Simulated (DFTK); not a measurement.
# TiS (P-6m2) in DFTK: equation of state

Aim: energy against volume of TiS in PBEsol, for its equilibrium volume and stiffness.

All numbers are computed with DFTK 0.8.2; they aren't measurements. Logs are shortened: lines on timing, memory, paths and dates and some standing lists are left out, and cuts for length are marked.

### Step 1. The crystal as given

It takes space group P-6m2 (No. 187, hexagonal). The conventional cell has a = 3.267 Å, b = 3.267 Å, c = 3.217 Å, α = 90.00°, β = 90.00°, γ = 120.00°. Ti (site symmetry -6m2) is surrounded by 6 S at 2.48 Å. S (site symmetry -6m2) has 6 Ti at 2.48 Å as nearest neighbours.

The cell comes from a database or a generator and needn't be the stable form of this composition.

### Step 2. Equation of state, PBEsol

The input, run.jl:

```julia
using DFTK
using PseudoPotentialData
using Unitful, UnitfulAtomic
using LinearAlgebra, Printf
include("save.jl")
disable_threading()

# lattice vectors are the columns
lattice = austrip(1u"Å") * [  3.2671707815  -1.6335853908            0.0;
                      0.0   2.8294528953            0.0;
                      0.0            0.0     3.21706211]
symbols   = [:Ti, :S]
positions = [[0.6666666667, 0.3333333333, 0.0],
             [0.0, 0.0, 0.5]]
pseudopotentials = PseudoFamily("dojo.nc.sr.pbesol.v0_4_1.standard.upf")
elements = Dict(s => ElementPsp(s, pseudopotentials) for s in unique(symbols))
atoms    = [elements[s] for s in symbols]

build_model(lattice, positions; symmetries=true) =
    model_DFT(lattice, atoms, positions;
              functionals=PBEsol(),
              temperature=austrip(0.05u"eV"),
              smearing=Smearing.FermiDirac(),
              symmetries)
Ecut  = 42.0  # hartree
kgrid = [9, 9, 8]
tol   = 1e-6
to_GPa = ustrip(uconvert(u"GPa", 1u"hartree/bohr^3"))

results["points"] = []
for scale in [0.94, 0.96, 0.98, 1.0, 1.02, 1.04, 1.06]
    println("\n=== scale = ", scale)
    model = build_model(cbrt(scale) * lattice, positions)
    basis = PlaneWaveBasis(model; Ecut, kgrid)
    t0 = time()
    scfres = self_consistent_field(basis;
                                   tol,
                                   nbandsalg=AdaptiveBands(model; n_bands_converge=14))
    seconds = time() - t0
    @printf "SCF: %d iterations, %.1f s\n" scfres.n_iter seconds
    forces = compute_forces_cart(scfres)
    stress = compute_stresses_cart(scfres)
    @printf "V = %.5f Å^3  F = %.8f Ha  max force = %.5f eV/Å  p = %.4f GPa\n" ustrip(auconvert(u"Å^3", model.unit_cell_volume)) scfres.energies.total ustrip(auconvert(u"eV/Å", maximum(norm, forces))) (-tr(stress) / 3 * to_GPa)
    push!(results["points"], save_scf!(scfres; forces, stress, d=Dict{String,Any}("seconds" => seconds, "n_matvec" => get(scfres, :n_matvec, 0))))
end

# third-order Birch-Murnaghan fit in x = V^(-2/3)
V = [0.94, 0.96, 0.98, 1.0, 1.02, 1.04, 1.06] * abs(det(lattice))
E = [p["total"] for p in results["points"]]
x = V .^ (-2 / 3)
c = [x .^ 0 x x .^ 2 x .^ 3] \ E
Δ = c[3]^2 - 3c[2] * c[4]
if Δ > 0
    x0 = (-c[3] + sqrt(Δ)) / 3c[4]
    B0 = 4 / 9 * x0^(7 / 2) * (2c[3] + 6c[4] * x0)
    @printf "V0 = %.4f Å^3  B0 = %.2f GPa\n" ustrip(auconvert(u"Å^3", x0^(-3 / 2))) B0 * to_GPa
end
```

Potentials or basis: dojo.nc.sr.pbesol.v0_4_1.standard.upf (PBEsol).

On the command line:

```sh
$ julia --threads=1 run.jl  # save.jl only writes the numbers to a file and isn't shown; printed stress counts tension as positive; times include loading and compiling
```

The log of the run:

```text
=== scale = 0.94
n     Energy            log10(ΔE)   log10(Δρ)   Diag   Δtime
---   ---------------   ---------   ---------   ----   ------
  1   -70.41703272481                   -0.90    5.2    10.4s
  2   -70.43287304990       -1.80       -1.17    1.7    5.13s
  3   -70.43793809735       -2.30       -1.65    3.4    7.50s
  4   -70.43824005001       -3.52       -2.08    1.6    5.17s
  5   -70.43829791015       -4.24       -2.58    2.5    5.78s
  6   -70.43830164336       -5.43       -3.29    2.4    6.64s
  7   -70.43830187255       -6.64       -3.86    3.0    6.66s
  8   -70.43830188537       -7.89       -4.73    2.7    7.24s
  9   -70.43830188563       -9.58       -5.17    3.4    7.34s
 10   -70.43830188566      -10.60       -5.79    1.9    5.87s
[... 62 further cycles ...]
  3   -70.43345559155       -2.16       -1.53    3.5    7.83s
  4   -70.43403680239       -3.24       -1.93    2.0    5.48s
  5   -70.43413318342       -4.02       -2.36    2.0    6.27s
  6   -70.43414166970       -5.07       -2.95    2.4    5.77s
  7   -70.43414240716       -6.13       -3.53    2.8    6.99s
  8   -70.43414246740       -7.22       -4.27    2.5    6.35s
  9   -70.43414246918       -8.75       -4.77    2.9    6.89s
 10   -70.43414246946       -9.55       -5.20    2.0    6.44s
 11   -70.43414246951      -10.37       -5.63    2.1    5.77s
 12   -70.43414246951      -11.21       -6.64    2.6    7.00s
SCF: 12 iterations, 81.3 s
V = 31.52388 Å^3  F = -70.43414247 Ha  max force = 0.00000 eV/Å  p = -12.3807 GPa
V0 = 28.6364 Å^3  B0 = 159.23 GPa
```

Run time: 20 min. Hardware: 1 thread of Intel Xeon 6975P-C (Granite Rapids), shared host; peak memory 2.2 GiB.

Results:

| Item | Value |
| --- | --- |
| Equilibrium volume | 14.32 Å³/atom |
| Bulk modulus at fixed shape and positions | 159 GPa |
| Pressure derivative of the bulk modulus | 4.4 |

Energy against volume, from the lowest point:
```
volume (Å³/atom)  energy (meV/atom)
          13.978               4.14
          14.275               0.00
          14.572               2.11
          14.870               9.79
          15.167              22.47
          15.465              39.61
          15.762              60.73
```

Caveat: the cell was scaled at fixed shape and fractional positions, which overstates the stiffness of a crystal with free parameters, most of all of layers and chains.

### Step 3. Single point, PBEsol, 13.98 Å³/atom (volume scaled by 0.94)

run.jl is that of step 2.

Potentials or basis: dojo.nc.sr.pbesol.v0_4_1.standard.upf (PBEsol).

On the command line:

```sh
$ julia --threads=1 run.jl  # one pass of the loop, scale = 0.94; save.jl only writes the numbers to a file and isn't shown; printed stress counts tension as positive; times include loading and compiling
```

Run time: 74 s. Hardware: 1 thread of Intel Xeon 6975P-C (Granite Rapids), shared host.

The run converged. Its results:

```
Free energy            : -1916.7238 eV
Pressure               : 4.0 GPa
Band gap on the k mesh : none (metal or under the smearing width)
```

### Step 4. Single point, PBEsol, 14.27 Å³/atom (volume scaled by 0.96)

run.jl is that of step 3.

On the command line:

```sh
$ julia --threads=1 run.jl  # one pass of the loop, scale = 0.96; save.jl only writes the numbers to a file and isn't shown; printed stress counts tension as positive; times include loading and compiling
```

It took 75 s on 1 thread of Intel Xeon 6975P-C (Granite Rapids), shared host.

It converged, with:

| Item | Value |
| --- | --- |
| Free energy | -1916.7321 eV |
| Pressure | 0.5 GPa |
| Band gap on the k mesh | none (metal or under the smearing width) |

### Step 5. Single point, PBEsol, 14.57 Å³/atom (volume scaled by 0.98)

run.jl is that of step 4.

On the command line:

```sh
$ julia --threads=1 run.jl  # one pass of the loop, scale = 0.98; save.jl only writes the numbers to a file and isn't shown; printed stress counts tension as positive; times include loading and compiling
```

Wall time 80 s (1 thread of Intel Xeon 6975P-C (Granite Rapids), shared host).

It converged, with:

| Item | Value |
| --- | --- |
| Free energy | -1916.7279 eV |
| Pressure | -2.7 GPa |
| Band gap on the k mesh | none (metal or under the smearing width) |

### Step 6. Single point, PBEsol, 14.87 Å³/atom

run.jl is that of step 5.

Potentials or basis: dojo.nc.sr.pbesol.v0_4_1.standard.upf (PBEsol).

On the command line:

```sh
$ julia --threads=1 run.jl  # one pass of the loop, scale = 1.0; save.jl only writes the numbers to a file and isn't shown; printed stress counts tension as positive; times include loading and compiling
```

It took 81 s on 1 thread of Intel Xeon 6975P-C (Granite Rapids), shared host.

It converged, with:

* Free energy: -1916.7125 eV
* Pressure: -5.5 GPa
* Band gap on the k mesh: none (metal or under the smearing width)

### Step 7. Single point, PBEsol, 15.17 Å³/atom (volume scaled by 1.02)

run.jl is that of step 6.

Potentials or basis: dojo.nc.sr.pbesol.v0_4_1.standard.upf (PBEsol).

On the command line:

```sh
$ julia --threads=1 run.jl  # one pass of the loop, scale = 1.02; save.jl only writes the numbers to a file and isn't shown; printed stress counts tension as positive; times include loading and compiling
```

Run time: 81 s. Hardware: 1 thread of Intel Xeon 6975P-C (Granite Rapids), shared host.

What came out:

- Free energy: -1916.6872 eV
- Pressure: -8.1 GPa
- Band gap on the k mesh: none (metal or under the smearing width)

### Step 8. Single point, PBEsol, 15.46 Å³/atom (volume scaled by 1.04)

run.jl is that of step 7.

On the command line:

```sh
$ julia --threads=1 run.jl  # one pass of the loop, scale = 1.04; save.jl only writes the numbers to a file and isn't shown; printed stress counts tension as positive; times include loading and compiling
```

Run time: 82 s. Hardware: 1 thread of Intel Xeon 6975P-C (Granite Rapids), shared host.

Results (log left out):

```
Free energy            : -1916.6529 eV
Pressure               : -10.4 GPa
Band gap on the k mesh : none (metal or under the smearing width)
```

### Step 9. Single point, PBEsol, 15.76 Å³/atom (volume scaled by 1.06)

run.jl is that of step 8.

Potentials or basis: dojo.nc.sr.pbesol.v0_4_1.standard.upf (PBEsol).

On the command line:

```sh
$ julia --threads=1 run.jl  # one pass of the loop, scale = 1.06; save.jl only writes the numbers to a file and isn't shown; printed stress counts tension as positive; times include loading and compiling
```

Run time: 81 s. Hardware: 1 thread of Intel Xeon 6975P-C (Granite Rapids), shared host.

It converged, with:

```
Free energy            : -1916.6107 eV
Pressure               : -12.4 GPa
Band gap on the k mesh : none (metal or under the smearing width)
```
